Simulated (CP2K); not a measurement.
# ThTeO (P4/nmm) in CP2K: notebook

Runs on ThTeO. Level: LDA. Tasks: single point, equation of state.

All numbers are computed with CP2K 2026.2; they aren't measurements. Logs are shortened: lines on timing, memory, paths and dates and some standing lists are left out, and cuts for length are marked.

### Step 1. Starting point

The structure is tetragonal, space group P4/nmm (No. 129). Conventional cell: a = 4.128 Å, b = 4.128 Å, c = 7.558 Å, α = 90.00°, β = 90.00°, γ = 90.00°. Th (site symmetry 4mm) is surrounded by 4 O at 2.43 Å. Te (site symmetry 4mm) has 5 Th at 3.27 to 3.51 Å and 4 O at 3.45 Å and 4 Te at 3.56 Å as nearest neighbours. Around O (site symmetry -4m2) lie 4 Th at 2.43 Å.

### Step 2. Single point, LDA, 21.47 Å³/atom

Contents of thteo_eos.inp:

```
&GLOBAL
  PROJECT thteo_eos
  RUN_TYPE ENERGY_FORCE
  PRINT_LEVEL LOW
&END GLOBAL
&FORCE_EVAL
  METHOD QS
  STRESS_TENSOR ANALYTICAL
  &DFT
    BASIS_SET_FILE_NAME BASIS_MOLOPT_PSI
    BASIS_SET_FILE_NAME BASIS_ccGRB_UZH
    POTENTIAL_FILE_NAME GTH_POTENTIALS
    &MGRID
      CUTOFF 500
      REL_CUTOFF 60
      NGRIDS 4
    &END MGRID
    &QS
      METHOD GPW
      EPS_DEFAULT 1.0E-10
    &END QS
    &KPOINTS
      SCHEME MONKHORST-PACK 7 7 4
      GAMMA_CENTERED T
      SYMMETRY T
      SYMMETRY_BACKEND SPGLIB
    &END KPOINTS
    &SCF
      SCF_GUESS ATOMIC
      EPS_SCF 1.0E-6
      MAX_SCF 100
      ADDED_MOS 28
      CHOLESKY OFF
      EPS_EIGVAL 1.0E-7
      &DIAGONALIZATION ON
        ALGORITHM STANDARD
      &END DIAGONALIZATION
      &MIXING ON
        METHOD BROYDEN_MIXING
        ALPHA 0.4
        BETA 1.5
        NBUFFER 8
      &END MIXING
      &SMEAR ON
        METHOD MARZARI_VANDERBILT
        SIGMA [eV] 0.05
      &END SMEAR
    &END SCF
    &XC
      &XC_FUNCTIONAL
        &LDA_X
        &END LDA_X
        &LDA_C_PW
        &END LDA_C_PW
      &END XC_FUNCTIONAL
    &END XC
    &PRINT
      &KPOINTS ON
      &END KPOINTS
      &MULLIKEN ON
        &EACH
          QS_SCF 0
          GEO_OPT 0
          CELL_OPT 0
          MD 0
        &END EACH
        ADD_LAST NUMERIC
      &END MULLIKEN
      &MO ON
        ENERGIES T
        OCCUPATION_NUMBERS T
        &EACH
          QS_SCF 0
          GEO_OPT 0
          CELL_OPT 0
          MD 0
        &END EACH
        ADD_LAST NUMERIC
      &END MO
    &END PRINT
  &END DFT
  &SUBSYS
    &CELL
      ABC 4.1280000000 4.1280000000 7.5580000000
      ALPHA_BETA_GAMMA 90.0000000000 90.0000000000 90.0000000000
      PERIODIC XYZ
    &END CELL
    &COORD
      SCALED
      Th  0.0000000000 0.5000000000 0.8291900000
      Th  0.5000000000 0.0000000000 0.1708100000
      Te  0.0000000000 0.5000000000 0.3652000000
      Te  0.5000000000 0.0000000000 0.6348000000
      O   0.5000000000 0.5000000000 0.0000000000
      O   0.0000000000 0.0000000000 0.0000000000
    &END COORD
    &KIND Th
      BASIS_SET DZVP-MOLOPT-SR-GTH-q12
      POTENTIAL GTH-PBE-q12
    &END KIND
    &KIND Te
      BASIS_SET ccGRB-D-q6
      POTENTIAL GTH-PADE-q6
    &END KIND
    &KIND O
      BASIS_SET ccGRB-D-q6
      POTENTIAL GTH-PADE-q6
    &END KIND
    &PRINT
      &ATOMIC_COORDINATES ON
      &END ATOMIC_COORDINATES
      &CELL ON
      &END CELL
    &END PRINT
  &END SUBSYS
  &PRINT
    &FORCES ON
    &END FORCES
    &STRESS_TENSOR ON
    &END STRESS_TENSOR
  &END PRINT
&END FORCE_EVAL
```

Potentials or basis: GTH_POTENTIALS Th GTH-PBE-q12, Te GTH-PADE-q6, O GTH-PADE-q6; DZVP-MOLOPT-SR-GTH, ccGRB-D basis.

The run is started by

```console
OMP_NUM_THREADS=2 cp2k.psmp -i thteo_eos.inp -o thteo_eos.out
```

thteo_eos.out:

```text

 CP2K| version string:                                       CP2K version 2026.2
 CP2K| Input file name                                             thteo_eos.inp

 GLOBAL| Force Environment number                                              1
 GLOBAL| Basis set file name                                    BASIS_MOLOPT_PSI
 GLOBAL| Potential file name                                      GTH_POTENTIALS
 GLOBAL| MM Potential file name                                     MM_POTENTIAL
 GLOBAL| Coordinate file name                                      __STD_INPUT__
 GLOBAL| Method name                                                        CP2K
 GLOBAL| Project name                                                  thteo_eos
 GLOBAL| Run type                                                   ENERGY_FORCE
 GLOBAL| FFT library                                                       FFTW3
[... 5 lines left out ...]
 GLOBAL| Global print level                                                  LOW
 GLOBAL| Total number of message passing processes                             1
 GLOBAL| Number of threads for this process                                    2
 GLOBAL| CPU model name                                                  UNKNOWN

 CELL| Volume [angstrom^3]:                                           128.791222
 CELL| Vector a [angstrom]:       4.128     0.000     0.000   |a| =     4.128000
 CELL| Vector b [angstrom]:       0.000     4.128     0.000   |b| =     4.128000
 CELL| Vector c [angstrom]:       0.000     0.000     7.558   |c| =     7.558000
 CELL| Angle (b,c), alpha [degree]:                                    90.000000
 CELL| Angle (a,c), beta  [degree]:                                    90.000000
 CELL| Angle (a,b), gamma [degree]:                                    90.000000
 CELL| Numerically orthorhombic:                                             YES
 CELL| Periodicity                                                           XYZ

 CELL_REF| Volume [angstrom^3]:                                       128.791222
 CELL_REF| Vector a [angstrom     4.128     0.000     0.000   |a| =     4.128000
 CELL_REF| Vector b [angstrom     0.000     4.128     0.000   |b| =     4.128000
 CELL_REF| Vector c [angstrom     0.000     0.000     7.558   |c| =     7.558000
 CELL_REF| Angle (b,c), alpha [degree]:                                90.000000
 CELL_REF| Angle (a,c), beta  [degree]:                                90.000000
 CELL_REF| Angle (a,b), gamma [degree]:                                90.000000
 CELL_REF| Numerically orthorhombic:                                         YES
 CELL_REF| Periodicity                                                       XYZ

[... 8 lines left out ...]
 TOTAL NUMBERS AND MAXIMUM NUMBERS

  Total number of            - Atomic kinds:                                   3
                             - Atoms:                                          6
                             - Shell sets:                                    10
                             - Shells:                                        42
                             - Primitive Cartesian functions:                 34
                             - Cartesian basis functions:                    174
                             - Spherical basis functions:                    142

  Maximum angular momentum of- Orbital basis functions:                        4
                             - Local part of the GTH pseudopotential:          2
                             - Non-local part of the GTH pseudopotential:      5

 MODULE QUICKSTEP: ATOMIC COORDINATES IN ANGSTROM

   Atom Kind Element         X             Y             Z       Z(eff)     Mass
      1    1 Th   90      0.000000      2.064000      6.267018  12.0000 232.0377
      2    1 Th   90      2.064000      0.000000      1.290982  12.0000 232.0377
      3    2 Te   52      0.000000      2.064000      2.760182   6.0000 127.6000
      4    2 Te   52      2.064000      0.000000      4.797818   6.0000 127.6000
[... 36 lines left out ...]
 *** reach the requested electron count                                 ***

    16 Broy./Diag. 0.40E+00    6.3     0.00000082      -120.6517865608  9.88E-06

  *** SCF run converged in    16 steps ***

  Electronic density on regular grids:        -48.0000032411       -0.0000032411
  Core density on regular grids:               47.9999999945       -0.0000000055
  Total charge density on r-space grids:       -0.0000032466
  Total charge density g-space grids:          -0.0000032466

  Overlap energy of the core charge distribution:               0.00000000000004
  Self energy of the core charge distribution:               -283.14971230705896
  Core Hamiltonian energy:                                     59.92308003881676
  Hartree energy:                                             122.61569913302937
  Exchange-correlation energy:                                -20.04085343001260
  Smearing free energy correction:                              0.00000000445414
  Fermi energy:                                                 0.38467419022881

  Total energy:                                              -120.65178656077138

 MO| EIGENVALUES AND OCCUPATION NUMBERS FOR K POINT 1
 MO|
 MO|  Index      Eigenvalue [a.u.]        Eigenvalue [eV]             Occupation
 MO|      1              -1.064085             -28.955220               2.000000
 MO|      2              -1.063930             -28.950995               2.000000
 MO|      3              -0.387338             -10.540011               2.000000
 MO|      4              -0.385723             -10.496048               2.000000
 MO|      5              -0.282090              -7.676061               2.000000
 MO|      6              -0.277499              -7.551120               2.000000
[... 811 lines left out ...]
 MO|     51               0.672267              18.293327               0.000000
 MO|     52               0.766316              20.852513               0.000000
 MO| Sum:                                                              48.000000
 MO| E(Fermi):            0.384674 a.u.         10.467517 eV
 MO| Band gap:            0.108163 a.u.          2.943277 eV

 [... the levels of further k-points ...]

 !-----------------------------------------------------------------------------!
                     Mulliken Population Analysis

 #  Atom  Element  Kind  Atomic population                           Net charge
       1     Th       1         10.033147                              1.966853
       2     Th       1         10.033148                              1.966852
       3     Te       2          7.199724                             -1.199724
       4     Te       2          7.199724                             -1.199724
       5     O        3          6.767130                             -0.767130
       6     O        3          6.767130                             -0.767130
 # Total charge                             48.000003                 -0.000003

 !-----------------------------------------------------------------------------!

 ENERGY| Total FORCE_EVAL ( QS ) energy [hartree]           -120.651783389495961

 FORCES| Atomic forces [hartree/bohr]
 FORCES|   Atom     x               y               z               |f|
 FORCES|      1  1.28673074E-10  1.26372999E-10  1.13054973E-02   1.13054973E-02
 FORCES|      2  1.53604430E-10  1.48395215E-10 -1.13054946E-02   1.13054946E-02
 FORCES|      3  1.68354797E-11  1.70737914E-11 -1.67810296E-03   1.67810296E-03
 FORCES|      4  1.63606979E-11  1.67600151E-11  1.67810097E-03   1.67810097E-03
 FORCES|      5  9.46600943E-10  4.42689791E-10  1.45076186E-08   1.45452062E-08
 FORCES|      6  4.39402374E-10  9.49972639E-10 -1.42175468E-08   1.42560219E-08
 FORCES| Sum     1.70147700E-09  1.70126445E-09  1.00664744E-09
 FORCES| Total atomic force                                       2.60819167E-09

 STRESS| Analytical stress tensor [bar]
 STRESS|                        x                   y                   z
 STRESS|      x       -3.67381134981E+04   2.66029012518E-04   3.98783791180E-04
 STRESS|      y        2.66029012518E-04  -3.67381286514E+04   4.00605273302E-04
 STRESS|      z        3.98783791180E-04   4.00605273302E-04  -3.44991473230E+04
 STRESS| 1/3 Trace                                            -3.59917964908E+04
 STRESS| Determinant                                          -4.65631382843E+13

 STRESS| Eigenvectors and eigenvalues of the analytical stress tensor [bar]
 STRESS|                        1                   2                   3
 STRESS| Eigenvalues  -3.67381286560E+04  -3.67381134935E+04  -3.44991473230E+04
 STRESS|      x          -0.017547796452      0.999846025566      0.000000178111
 STRESS|      y           0.999846025566      0.017547796452      0.000000178923
 STRESS|      z          -0.000000175770     -0.000000181223      1.000000000000
```

It took 2.2 min on 2 threads of Arm Neoverse V1, shared host; peak memory 0.8 GiB.

What came out:

* Free energy: -3283.1020 eV
* Pressure: -3.6 GPa
* Largest force: 0.581 eV/Å
* Band gap on the k mesh: 0.29 eV, direct
* Mulliken charges: Th +1.97; Te -1.20; O -0.77 e

Caveat: Mulliken charges move with the basis; the potentials were made for another functional, which shifts forces and pressure; with these potentials and basis sets, volumes of gold and of layered tellurides can stand 1.5 % and more from those of plane-wave programs; spin-orbit coupling is left out, which moves the levels of the heavy elements; an odd mesh through Γ misses points on the zone boundary, where band edges often lie; the basis of atomic orbitals isn't converged, which shifts pressures, moduli and gaps.

### Step 3. Single point, LDA, 21.04 Å³/atom (volume scaled by 0.98)

Changes to thteo_eos.inp since step 2:

```diff
@@ -12,2 +12,3 @@
     POTENTIAL_FILE_NAME GTH_POTENTIALS
+    WFN_RESTART_FILE_NAME previous-RESTART.kp
     &MGRID
@@ -28,3 +29,3 @@
     &SCF
-      SCF_GUESS ATOMIC
+      SCF_GUESS RESTART
       EPS_SCF 1.0E-6
@@ -83,3 +84,3 @@
     &CELL
-      ABC 4.1280000000 4.1280000000 7.5580000000
+      ABC 4.1002944672 4.1002944672 7.5072736394
       ALPHA_BETA_GAMMA 90.0000000000 90.0000000000 90.0000000000
```

Potentials or basis: GTH_POTENTIALS Th GTH-PBE-q12, Te GTH-PADE-q6, O GTH-PADE-q6; DZVP-MOLOPT-SR-GTH, ccGRB-D basis.

The run is started by

```console
OMP_NUM_THREADS=2 cp2k.psmp -i thteo_eos.inp -o thteo_eos.out
```

Run time: 1.9 min. Hardware: 2 threads of Arm Neoverse V1, shared host; peak memory 0.82 GiB.

Results (log left out):

- Free energy: -3283.1393 eV
- Pressure: -1.1 GPa
- Largest force: 0.416 eV/Å
- Band gap on the k mesh: 0.22 eV, direct
- Mulliken charges: Th +2.00; Te -1.23; O -0.77 e

Caveat: Mulliken charges move with the basis; the potentials were made for another functional, which shifts forces and pressure; with these potentials and basis sets, volumes of gold and of layered tellurides can stand 1.5 % and more from those of plane-wave programs; spin-orbit coupling is left out, which moves the levels of the heavy elements; an odd mesh through Γ misses points on the zone boundary, where band edges often lie; the basis of atomic orbitals isn't converged, which shifts pressures, moduli and gaps.

### Step 4. Single point, LDA, 21.89 Å³/atom (volume scaled by 1.02)

Changes to thteo_eos.inp since step 3:

```diff
@@ -84,3 +84,3 @@
     &CELL
-      ABC 4.1002944672 4.1002944672 7.5072736394
+      ABC 4.1553385451 4.1553385451 7.6080544389
       ALPHA_BETA_GAMMA 90.0000000000 90.0000000000 90.0000000000
```

The run is started by

```console
OMP_NUM_THREADS=2 cp2k.psmp -i thteo_eos.inp -o thteo_eos.out
```

Wall time 1.8 min (2 threads of Arm Neoverse V1, shared host); peak memory 0.8 GiB.

Results (log left out):

| Property | Result |
| --- | --- |
| Free energy | -3283.0259 eV |
| Pressure | -5.8 GPa |
| Largest force | 0.734 eV/Å |
| Band gap on the k mesh | 0.35 eV, direct |
| Mulliken charges | Th +1.93; Te -1.17; O -0.77 e |

Caveat: Mulliken charges move with the basis; the potentials were made for another functional, which shifts forces and pressure; with these potentials and basis sets, volumes of gold and of layered tellurides can stand 1.5 % and more from those of plane-wave programs; spin-orbit coupling is left out, which moves the levels of the heavy elements; an odd mesh through Γ misses points on the zone boundary, where band edges often lie; the basis of atomic orbitals isn't converged, which shifts pressures, moduli and gaps.

### Step 5. Single point, LDA, 20.61 Å³/atom (volume scaled by 0.96)

Changes to thteo_eos.inp since step 4:

```diff
@@ -84,3 +84,3 @@
     &CELL
-      ABC 4.1553385451 4.1553385451 7.6080544389
+      ABC 4.0722093771 4.0722093771 7.4558523431
       ALPHA_BETA_GAMMA 90.0000000000 90.0000000000 90.0000000000
```

The run is started by

```console
OMP_NUM_THREADS=2 cp2k.psmp -i thteo_eos.inp -o thteo_eos.out
```

It took 2.2 min on 2 threads of Arm Neoverse V1, shared host; peak memory 0.89 GiB.

The run converged. Its results:

```yaml
Free_energy: -3283.1363 eV
Pressure: 1.6 GPa
Largest_force: 0.236 eV/Å
Band_gap_on_the_k_mesh: 0.14 eV, direct
Mulliken_charges: Th +2.03; Te -1.26; O -0.77 e
```

Caveat: Mulliken charges move with the basis; the potentials were made for another functional, which shifts forces and pressure; with these potentials and basis sets, volumes of gold and of layered tellurides can stand 1.5 % and more from those of plane-wave programs; spin-orbit coupling is left out, which moves the levels of the heavy elements; an odd mesh through Γ misses points on the zone boundary, where band edges often lie; the basis of atomic orbitals isn't converged, which shifts pressures, moduli and gaps.

### Step 6. Single point, LDA, 22.32 Å³/atom (volume scaled by 1.04)

Changes to thteo_eos.inp since step 5:

```diff
@@ -84,3 +84,3 @@
     &CELL
-      ABC 4.0722093771 4.0722093771 7.4558523431
+      ABC 4.1823220190 4.1823220190 7.6574587741
       ALPHA_BETA_GAMMA 90.0000000000 90.0000000000 90.0000000000
```

Potentials or basis: GTH_POTENTIALS Th GTH-PBE-q12, Te GTH-PADE-q6, O GTH-PADE-q6; DZVP-MOLOPT-SR-GTH, ccGRB-D basis.

The run is started by

```console
OMP_NUM_THREADS=2 cp2k.psmp -i thteo_eos.inp -o thteo_eos.out
```

Wall time 2 min (2 threads of Arm Neoverse V1, shared host); peak memory 0.79 GiB.

It converged, with:

```yaml
Free_energy: -3282.9157 eV
Pressure: -7.8 GPa
Largest_force: 0.875 eV/Å
Band_gap_on_the_k_mesh: 0.40 eV, direct
Mulliken_charges: Th +1.90; Te -1.14; O -0.76 e
```

Caveat: Mulliken charges move with the basis; the potentials were made for another functional, which shifts forces and pressure; with these potentials and basis sets, volumes of gold and of layered tellurides can stand 1.5 % and more from those of plane-wave programs; spin-orbit coupling is left out, which moves the levels of the heavy elements; an odd mesh through Γ misses points on the zone boundary, where band edges often lie; the basis of atomic orbitals isn't converged, which shifts pressures, moduli and gaps.

### Step 7. Single point, LDA, 22.75 Å³/atom (volume scaled by 1.06)

Changes to thteo_eos.inp since step 6:

```diff
@@ -84,3 +84,3 @@
     &CELL
-      ABC 4.1823220190 4.1823220190 7.6574587741
+      ABC 4.2089617310 4.2089617310 7.7062337119
       ALPHA_BETA_GAMMA 90.0000000000 90.0000000000 90.0000000000
```

The run is started by

```console
OMP_NUM_THREADS=2 cp2k.psmp -i thteo_eos.inp -o thteo_eos.out
```

Run time: 2.3 min. Hardware: 2 threads of Arm Neoverse V1, shared host; peak memory 0.78 GiB.

The run converged. Its results:

```
Free energy            : -3282.7751 eV
Pressure               : -9.6 GPa
Largest force          : 1.006 eV/Å
Band gap on the k mesh : 0.46 eV, direct
Mulliken charges       : Th +1.86; Te -1.10; O -0.76 e
```

Caveat: Mulliken charges move with the basis; the potentials were made for another functional, which shifts forces and pressure; with these potentials and basis sets, volumes of gold and of layered tellurides can stand 1.5 % and more from those of plane-wave programs; spin-orbit coupling is left out, which moves the levels of the heavy elements; an odd mesh through Γ misses points on the zone boundary, where band edges often lie; the basis of atomic orbitals isn't converged, which shifts pressures, moduli and gaps.

### Step 8. Equation of state, LDA

This step only gathers the single runs of the series.

What came out:

| Quantity | Value |
| --- | --- |
| Equilibrium volume | 20.85 Å³/atom |
| Bulk modulus at fixed shape and positions | 131 GPa |
| Pressure derivative of the bulk modulus | 3.7 (rough: it moves with the points fitted) |

Energy against volume, from the lowest point:
```csv
volume (Å³/atom),energy (meV/atom)
20.607,0.49
21.036,0.00
21.465,6.21
21.895,18.89
22.324,37.25
22.753,60.70
```

Caveat: the potentials were made for another functional, which shifts forces and pressure; with these potentials and basis sets, volumes of gold and of layered tellurides can stand 1.5 % and more from those of plane-wave programs; the cell was scaled at fixed shape and fractional positions, which overstates the stiffness of a crystal with free parameters, most of all of layers and chains; spin-orbit coupling is left out, which moves the levels of the heavy elements; the basis of atomic orbitals isn't converged, which shifts pressures, moduli and gaps.

### Step 9. For comparison

An earlier run on the cell as given: functional PBE; potentials or basis GTH_POTENTIALS Th GTH-PBE-q12; POTENTIAL_UZH Te GTH-PBE-q6, O GTH-PBE-q6; TZVP-MOLOPT-SR-GTH, TZVP-MOLOPT-PBE-GTH basis; density cutoff 8163 eV; k mesh 7 × 7 × 4; occupations fermi-dirac, width 0.05 eV; no spin polarisation.

* Pressure: 1.9 GPa
* Largest force: 0.258 eV/Å
* Band gap on the k mesh: 0.20 eV, direct
* Mulliken charges: Th +0.96; Te -0.01; O -0.95 e
* Hirshfeld charges: Th +0.38; Te -0.08; O -0.30 e
